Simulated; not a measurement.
The system is YN.

```xyz
2
Lattice="0.0000 2.4385 2.4385 2.4385 0.0000 2.4385 2.4385 2.4385 0.0000" Properties=species:S:1:pos:R:3 pbc="T T T"
Y     0.0000    0.0000    0.0000
N     2.4385    2.4385    2.4385
```

Base run:

- Program: an electronic-structure code
- Functional: r2SCAN
- Potentials or basis: built-in PAW
- Cutoff: 500 eV
- Density cutoff: 2000 eV
- k mesh: 9 × 9 × 9
- Occupations: fermi-dirac, width 0.05 eV
- Spin: no spin polarisation

Its results: band gap on the k mesh 0.62 eV, indirect (least direct gap 1.03 eV); pressure 2.0 GPa.

Task: After a change of settings the same cell gave: band gap on the k mesh 0.16 eV, indirect (least direct gap 0.56 eV); pressure -2.1 GPa. Which change was it?
A. occupations from fermi-dirac, width 0.05 eV to fixed
B. functional from r2SCAN to LDA; cutoff from 500 eV to 420 eV; density cutoff from 2000 eV to 1680 eV; occupations from fermi-dirac, width 0.05 eV to gaussian, width 0.02 eV
C. functional from r2SCAN to LDA; cutoff from 500 eV to 420 eV; density cutoff from 2000 eV to 1680 eV
D. functional from r2SCAN to PBEsol; cutoff from 500 eV to 420 eV; density cutoff from 2000 eV to 1680 eV

Result: D.

r2SCAN gives the wider gap, since meta-GGAs in the generalised Kohn-Sham scheme recover part of the derivative discontinuity.

Caveats: the k mesh misses the band edges, so the gap on the mesh is wider than the one along the path; the PAW data sets come from PBE, with cores solved anew for the run's functional, which leaves a small shift of forces and pressure.

Not every run made on this cell is shown here.

Cost: 11 timed runs behind this (inputs of 2 atoms) took 0.78 to 37 s of wall time each (median 2.7 s), on 1 to 2 threads of various AMD EPYC, Arm Neoverse and Intel Xeon processors, plus one NVIDIA H100 GPU for one of the runs. Of these: LDA single point, 0.78 s on one thread; r2SCAN band structure, 2.7 s on 2 threads. The times give a sense of scale, and aren't a controlled comparison. The hosts were shared, and the program was a development build.
